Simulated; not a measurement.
Here is a calculation.

File input.yaml:

```yaml
crystal:
  lattice:
    - [9.0651089348, 0.0, 0.0]
    - [0.0, 6.41, 0.0]
    - [0.0, 0.0, 26.6725544674]
  atoms:
    - { symbol: Cd, position: [0.25, 0.5, 0.2999337769] }
    - { symbol: Cd, position: [0.75, 0.5, 0.2999337769] }
    - { symbol: Te, position: [0.5, 0.25, 0.2999337769] }
    - { symbol: Te, position: [0.0, 0.25, 0.2999337769] }
    - { symbol: Cd, position: [0.5, 0.0, 0.3849004131] }
    - { symbol: Cd, position: [0.0, 0.0, 0.3849004131] }
    - { symbol: Te, position: [0.75, 0.75, 0.3849004131] }
    - { symbol: Te, position: [0.25, 0.75, 0.3849004131] }
    - { symbol: Cd, position: [0.75, 0.5, 0.4698670494] }
    - { symbol: Cd, position: [0.25, 0.5, 0.4698670494] }
    - { symbol: Te, position: [0.0, 0.25, 0.4698670494] }
    - { symbol: Te, position: [0.5, 0.25, 0.4698670494] }
    - { symbol: Zn, position: [0.375, 0.875, 0.5969639873] }
    - { symbol: Cl, position: [0.375, 0.875, 0.6745718521] }
    - { symbol: Cl, position: [0.375, 0.875, 0.5193561226] }
hamiltonian:
  xc: pbe
  pseudopotentials: { kind: paw }
kpoints:
  mp_grid: { grid: [3, 4, 1] }
scf:
  occupations: { method: fermi_dirac, width: 0.05 }
output:
  forces: true
  eigenvalues: true
efield:
  axis: 3
  dipole_correction: true
  ramp_width: 0.04
```

Potentials or basis: built-in PAW.

Command:

```bash
$ dft run input.yaml --threads 4 --pin off --max-ram 11264MiB --backend cpu --events-out ev --progress --plain --runs-dir out
```

Question: What does it give for the work function of the lower face?

Answer: 4.48 eV.

Question: Predict the dipole across the slab.

Answer: 0.032 e·Å.

Question: Predict the band gap on the k mesh.

Answer: 0.84 eV, direct.

Forces on the atoms (eV/Å):
```
Cd  -0.006 -0.613  0.371
Cd   0.007 -0.644  0.350
Te   0.004  0.193 -1.138
Te   0.002  0.204 -1.155
Cd   0.018  0.303 -0.071
Cd  -0.003  0.297 -0.031
Te   0.024  0.567 -0.024
Te  -0.013  0.511 -0.183
Cd  -0.018 -0.612 -0.413
Cd  -0.001 -0.467 -0.210
Te   0.018  0.222  1.198
Te   0.584  1.186  0.599
Zn  -0.089 -0.099  0.386
Cl   0.019  0.025  0.038
Cl  -0.546 -1.071  0.282
```

Caveat: odd divisions of the mesh miss points on the zone boundary, where band edges often lie, so the gap on the mesh can be too wide; spin-orbit coupling is left out, which moves the levels of the heavy elements.

Time and hardware: the PBE single point behind this (15 atoms in its input) took 47 s on 4 threads of Arm Neoverse V2, with a peak memory of 4.6 GiB. The host was shared with other jobs. The program was a development build.
